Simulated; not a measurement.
# TaS2: response to strain, part 2 of 2

Aim: deform TaS2 (zz strain of -2 %) and compute stress, forces and field gradients with LAPW, PAW and all-electron datasets made for the crystal.

DFT PBE; a database cell (COD). «Crystal datasets» are all-electron PAW datasets made for this crystal. Earlier steps stand in the parts before.

## (5) All-electron PAW on datasets made for the crystal

input.yaml reads:

```yaml
crystal:
  lattice:
    - [3.3140007846, 0.0, 0.0]
    - [-1.6570003923, 2.8700088676, 0.0]
    - [0.0, 0.0, 11.85506]
  atoms:
    - { symbol: Ta, position: [0.0, 0.0, 0.25] }
    - { symbol: Ta, position: [0.0, 0.0, 0.75] }
    - { symbol: S, position: [0.3333333333, 0.6666666667, 0.1212] }
    - { symbol: S, position: [0.6666666667, 0.3333333333, 0.6212] }
    - { symbol: S, position: [0.3333333333, 0.6666666667, 0.3788] }
    - { symbol: S, position: [0.6666666667, 0.3333333333, 0.8788] }
kpoints:
  mp_grid: { grid: [7, 7, 2] }
scf:
  occupations: { method: fermi_dirac, width: 0.01 }
hamiltonian:
  xc: pbe
  pseudopotentials: { kind: all_electron, datasets: crystal }
output:
  forces: true
  stress: true
  eigenvalues: true
  efg: { contact_densities: true }
```

The run is started by

```bash
$ dft run input.yaml --threads 2 --pin off --max-ram 8192MiB --backend cpu --events-out ev --progress --plain --runs-dir out
```

Output:

```text
hamiltonian.pseudopotentials.datasets: crystal makes datasets for this crystal and solves the spheres of its atoms anew in each pass: cutoff 420.0 eV, the density's 1680.0 eV; for an error of 0.50 meV an atom under PBE, 3.0 meV for the cell; an energy difference from a run of another recipe may be off by several times the error for the cell, under r2SCAN by more, where some 0.1 meV an atom stays at smaller errors; S in spheres of 1.069 Å, 6 of its electrons in bands; Ta in spheres of 1.376 Å, 27 of its electrons in bands
band count auto-derived: 51 (N_el = 78.0; filled up to band 39; 47 by the electrons, moments and atoms)
Ta: output.efg is read without spin–orbit coupling, which moves field gradients at and beside such atoms by some per cent and up to a factor of two; PAW files take it under magnetization.noncollinear and magnetization.spin_orbit
Engine: dft
Pseudopotentials: kind: all_electron
Pseudopotential: Ta, paw, valence charge 27, recommended cutoff 420 eV (normal), Koelling and Harmon's equation, gaussian nucleus
Pseudopotential: S, paw, valence charge 6, recommended cutoff 420 eV (normal), Koelling and Harmon's equation, gaussian nucleus
Functional definition: PBE
  parameter kappa = 0.804
  parameter beta = 0.06672455060314922
  exchange = pbe_x(kappa = kappa, mu = beta*pi^2/3)
  correlation = pbe_c(beta = beta)
Crystal: 6 atoms, lattice volume = 112.756 Å³
Basis set: ecut = 420 eV, 2247 PW (Γ), exchange–correlation on 48×48×160 points (8 copies of the dense FFT grid, shifted against one another)
Bands: 51, of which v1, the nominal top of the filled ones, is band 39 counted from 1 (38 counted from 0)
Symmetry: 24 space group operations
Space group: P63/mmc (ITA 194), of the structure as read, at distance tolerance 4.8e-5 Å
k-points: 16 of 98
Non-local potential: Ta, projectors of the file, l = 0: 2, l = 1: 2, l = 2: 1, l = 3: 2
Non-local potential: S, projectors of the file, l = 0: 1, l = 1: 1, l = 2: 2
PAW form: soft (Blöchl's): semilocal exchange-correlation on the pseudo side does not see the compensation charge
PAW one-centre angular grid: Ta, 590 points (default); XC on its mesh's 1823 points in the sphere
PAW one-centre angular grid: S, 110 points (default); XC on its mesh's 1905 points in the sphere
Initial density: superposition of atomic densities (neutral atoms: chi_scale 0, normalization atom)
Initial wavefunctions: pseudopotential atomic-orbital guess
Functional: x = pbe(κ = 0.804, μ = 0.2195149727645171), c = pbe(β = 0.06672455060314922)
iter 1 solved again at ethr=1.53e-2 eV; its pass at ethr=1.00e-1 eV (dr2=1.19e1 eV) is discarded
SCF iter   1: F=—  HF=-892598.105855 eV  |F-HF|=—  |Δ(HF+E_count)|=         —  Δρ=7.64e-2  dr2=1.12e1  ethr=1.53e-2  ⟨swp⟩=2.3  Hψ=4111  notcnv=0
preconditioner: auto → LDOS  [insulator: Δε(μ)=0.078 eV  Ē_g=16.039 eV  σ=0.010 eV  W_gap=0.67  n_scr=38 (ndim 8)  ℏωp=27.5 eV  f_vac=0.013  D(μ)=2.76/eV (n_scr^D=6)  ε∞_Penn≈3.9  β→1.0]
SCF iter   2: F=—  HF=-892595.839463 eV  |F-HF|=—  |Δ(HF+E_count)|=    2.27e0  Δρ=5.12e-2  dr2=2.98e0  ethr=1.44e-2  ⟨swp⟩=4.0  Hψ=2155  notcnv=0  defer=2
iter 3 solved again at ethr=3.73e-4 eV; its pass at ethr=3.81e-3 eV (dr2=2.91e-1 eV) is discarded
SCF iter   3: F=—  HF=-892595.172083 eV  |F-HF|=—  |Δ(HF+E_count)|=   6.67e-1  Δρ=1.32e-2  dr2=2.97e-1  ethr=3.73e-4  ⟨swp⟩=2.7  Hψ=4007  notcnv=0  defer=4
SCF iter   4: F=—  HF=-892595.093815 eV  |F-HF|=—  |Δ(HF+E_count)|=   7.83e-2  Δρ=4.06e-3  dr2=1.33e-2  ethr=3.73e-4  ⟨swp⟩=3.3  Hψ=1964  notcnv=0  defer=4
SCF iter   5: F=—  HF=-892595.091255 eV  |F-HF|=—  |Δ(HF+E_count)|=   2.56e-3  Δρ=1.55e-3  dr2=2.00e-3  ethr=1.70e-5  ⟨swp⟩=3.9  Hψ=1915  notcnv=0  defer=9
SCF iter   6: F=—  HF=-892595.095059 eV  |F-HF|=—  |Δ(HF+E_count)|=   3.80e-3  Δρ=3.51e-4  dr2=6.33e-5  ethr=2.57e-6  ⟨swp⟩=3.9  Hψ=2071  notcnv=0  defer=9
SCF iter   7: F=—  HF=-892595.095446 eV  |F-HF|=—  |Δ(HF+E_count)|=   3.87e-4  Δρ=9.74e-5  dr2=7.53e-6  ethr=8.12e-8  ⟨swp⟩=3.5  Hψ=1960  notcnv=0  defer=6
SCF iter   8: F=—  HF=-892595.095452 eV  |F-HF|=—  |Δ(HF+E_count)|=   5.90e-6  Δρ=1.54e-5  dr2=1.98e-7  ethr=9.65e-9  ⟨swp⟩=3.3  Hψ=1700  notcnv=0  defer=5
SCF iter   9: F=-892595.095452 eV  HF=-892595.095452 eV  |F-HF|=2.10e-9  |Δ(HF+E_count)|=   9.73e-8  Δρ=3.55e-6  dr2=1.50e-8  ethr=2.54e-10  ⟨swp⟩=3.3  Hψ=1701  notcnv=0  defer=4
SCF 1 converged in 9 iterations: F = -892595.095453 eV  dr2 = 1.50e-8
  Residual-converged pass: ⟨swp⟩=3.0  Hψ=1541  notcnv=0  max |occ|·‖R‖ = 6.7e-6 eV (tolerance 6.7e-6 eV)  dr2=1.54e-8  dr2_onsite=2.82e-9  max |Δocc| = 9.4e-11
SCF converged after 9 iterations
Free energy (F): -892595.095453 eV
Harris-Foulkes:  -892595.095453 eV  (|F-HF|=2.10e-9)
Internal energy: -892595.094136 eV  (E = F + TS)
E sigma→0 (E₀):  -892595.094794 eV
Entropy (-TS):   -0.001317 eV (-0.219 meV/atom)
Past the cutoff: the bands carry plane waves up to 1.75 times it, of which those up to 1.5 times it add -0.000290 eV an atom, each by itself; the spheres take 0.000198 eV an atom off the energy for waves past 1.75 times it
By the cutoff:   a pressure is off by up to 0.006 GPa (1.2 times the spheres' own share and the shells' term, over an atom's volume, and 0.004 GPa: a bound that held against runs at twice the plane waves)
Past the cutoffs: a stress includes 0.0006 GPa for waves and charges beyond them, in addition to the slope of what the spheres take
In the spheres:  the bands' charges fall short by 1.3e-6 e at most (sound up to 1e-3)
Fermi energy:    12.621063 eV
--- Per-component energies (eV) ---
  The terms above E_closure are by the made datasets' own strengths, without shells solved beside the bands.
--- Forces (eV/Å), atoms counted from 1 ---
  atom   1  Ta    -0.00000000    -0.00000000    -0.00000000
  atom   2  Ta    -0.00000000     0.00000000     0.00000000
  atom   3  S      0.00000000    -0.00000000    -0.65174564
  atom   4  S     -0.00000000     0.00000000    -0.65174564
  atom   5  S     -0.00000000    -0.00000000     0.65174564
  atom   6  S     -0.00000000     0.00000000     0.65174564
  max |Σ_I F_I| component: 1.11e-16 eV/Å
--- Stress (GPa, compression-positive) ---
        4.791813       0.000000      -0.000000
       -0.000000       4.791813      -0.000000
       -0.000000      -0.000000       8.788511
  P = ⅓ Tr σ = 6.1240 GPa (61.240 kbar)
--- PAW observables at the nuclei: V_zz in 10²¹ V/m², potentials from the cell's mean, atoms counted from 1 ---
  atom   1  Ta V_zz =   -16.674423   η = 0.0000   by run symmetry: allowed
            electrostatic potential = -14488.546058 V   contact ρ = 8150596.481806 e/Å³
  atom   2  Ta V_zz =   -16.674423   η = -0.0000   by run symmetry: allowed
            electrostatic potential = -14488.546058 V   contact ρ = 8150596.481806 e/Å³
  atom   3  S  V_zz =    -3.968944   η = 0.0000   by run symmetry: allowed
            electrostatic potential = -1637.867013 V   contact ρ = 19787.230587 e/Å³
  atom   4  S  V_zz =    -3.968944   η = 0.0000   by run symmetry: allowed
            electrostatic potential = -1637.867013 V   contact ρ = 19787.230587 e/Å³
  atom   5  S  V_zz =    -3.968944   η = 0.0000   by run symmetry: allowed
            electrostatic potential = -1637.867013 V   contact ρ = 19787.230587 e/Å³
  atom   6  S  V_zz =    -3.968944   η = 0.0000   by run symmetry: allowed
            electrostatic potential = -1637.867013 V   contact ρ = 19787.230587 e/Å³
--- Band table (eV; the first three rows and the last of 16) ---
  k-point 0: bands = ["-55.2192", "-55.2192", "-21.7803", "-21.7801", "-21.6431", "-21.6431", "-21.6431", "-21.6431", "-7.0738", "-7.0738", "-7.0396", "-7.0396", "-7.0396", "-7.0396", "-7.0396", "-7.0396", "-7.0392", "-7.0392", "-7.0260", "-7.0260", "-7.0260", "-7.0260", "-1.7602", "-1.4602", "-0.1973", "0.3694", "6.2697", "7.5938", "9.9876", "9.9876", "10.0331", "10.0331", "10.0727", "11.1852", "11.1852", "11.2249", "11.2249", "12.6117", "13.3856", "14.4825", "15.8094", "15.8094", "16.0522", "16.0522", "16.0573", "16.0573"]
  k-point 1: bands = ["-55.2192", "-55.2192", "-21.7802", "-21.7802", "-21.6431", "-21.6431", "-21.6431", "-21.6431", "-7.0738", "-7.0738", "-7.0396", "-7.0396", "-7.0396", "-7.0396", "-7.0396", "-7.0396", "-7.0392", "-7.0392", "-7.0260", "-7.0260", "-7.0260", "-7.0260", "-1.6310", "-1.6310", "0.1005", "0.1005", "6.8241", "6.8241", "10.0099", "10.0099", "10.0099", "10.0099", "11.2057", "11.2057", "11.2057", "11.2057", "11.2127", "11.2127", "14.1772", "14.1772", "15.8761", "15.8761", "15.8761", "15.8761", "16.1769", "16.1769"]
  k-point 2: bands = ["-55.2163", "-55.2163", "-21.7681", "-21.7680", "-21.7063", "-21.7063", "-21.6575", "-21.6575", "-7.0697", "-7.0697", "-7.0434", "-7.0434", "-7.0418", "-7.0418", "-7.0378", "-7.0378", "-7.0360", "-7.0360", "-7.0280", "-7.0280", "-7.0264", "-7.0264", "-1.4701", "-1.1745", "-0.0940", "0.4229", "6.6118", "7.9131", "9.2077", "9.2980", "9.5630", "10.2309", "10.3032", "10.4989", "10.7329", "10.8357", "11.1880", "12.4919", "13.1804", "13.6758", "15.6144", "15.8098", "15.8980", "16.0899", "16.1352", "16.3795"]
  k-point 15: bands = ["-55.2027", "-55.2027", "-21.9100", "-21.9100", "-21.8163", "-21.8163", "-21.7099", "-21.7099", "-7.0611", "-7.0611", "-7.0500", "-7.0500", "-7.0427", "-7.0427", "-7.0343", "-7.0343", "-7.0328", "-7.0328", "-7.0314", "-7.0314", "-7.0271", "-7.0271", "0.3285", "0.3285", "0.6463", "0.6463", "7.5217", "7.5217", "7.5791", "7.5791", "8.8008", "8.8008", "9.2089", "9.2089", "9.7825", "9.7825", "10.9979", "10.9979", "13.0636", "13.0636", "15.3815", "15.3815", "16.7539", "16.7539", "17.6294", "17.6294"]
```

Run time: 15 s. Hardware: 2 threads of Arm Neoverse V1, shared host; peak memory 0.87 GiB.

Read from it: pressure 6.12 GPa; no gap; largest force 0.652 eV/Å; Vzz Ta1 -16.67 (η = 0.00), S3 -3.97 (η = 0.00) (10²¹ V/m²).

## (6) Side by side

Stress (GPa, compression positive):

```
          method    xx    yy    zz    yz    xz    xy
            LAPW  4.79  4.79  8.79  0.00  0.00  0.00
             PAW  4.76  4.76  8.77  0.00  0.00  0.00
crystal datasets  4.79  4.79  8.79  0.00  0.00  0.00
```

Forces (eV/Å):

```csv
atom,LAPW x,LAPW y,LAPW z,PAW x,PAW y,PAW z,crystal datasets x,crystal datasets y,crystal datasets z
Ta1,0.000,0.000,0.000,0.000,0.000,0.000,0.000,0.000,0.000
Ta2,0.000,0.000,0.000,0.000,0.000,0.000,0.000,0.000,0.000
S3,0.000,0.000,-0.652,0.000,0.000,-0.651,0.000,0.000,-0.652
S4,0.000,0.000,-0.652,0.000,0.000,-0.651,0.000,0.000,-0.652
S5,0.000,0.000,0.652,0.000,0.000,0.651,0.000,0.000,0.652
S6,0.000,0.000,0.652,0.000,0.000,0.651,0.000,0.000,0.652
```

| method | pressure (GPa) | largest force (eV/Å) | Vzz Ta1 (10²¹ V/m²) | Vzz S3 (10²¹ V/m²) | SCF cycles, all passes |
| --- | --- | --- | --- | --- | --- |
| LAPW | 6.13 | 0.652 | – | – | 9 |
| PAW | 6.10 | 0.651 | -17.30 | -3.97 | 7 |
| crystal datasets | 6.12 | 0.652 | -16.67 | -3.97 | 9 |

## (7) What came out

What follows sums up all 2 parts.

| quantity | value |
| --- | --- |
| pressure | LAPW 6.13, PAW 6.10, crystal datasets 6.12 GPa |
| largest shear or deviatoric stress (LAPW) | 2.66 GPa |

In words: The largest part of the stress beyond the pressure is 2.66 GPa in size, in the zz component; the atoms are carried along and not relaxed. No run of the undeformed cell stands beside it, so the pressure holds what the given cell had before the change. PAW: stress within 0.03 GPa of LAPW, forces within 1 meV/Å. Crystal datasets: stress within 0.01 GPa of LAPW, forces within 1 meV/Å. Spin-orbit coupling is left out, though the cell holds Ta; in elements this heavy it can shift bands and gaps by tenths of an eV.
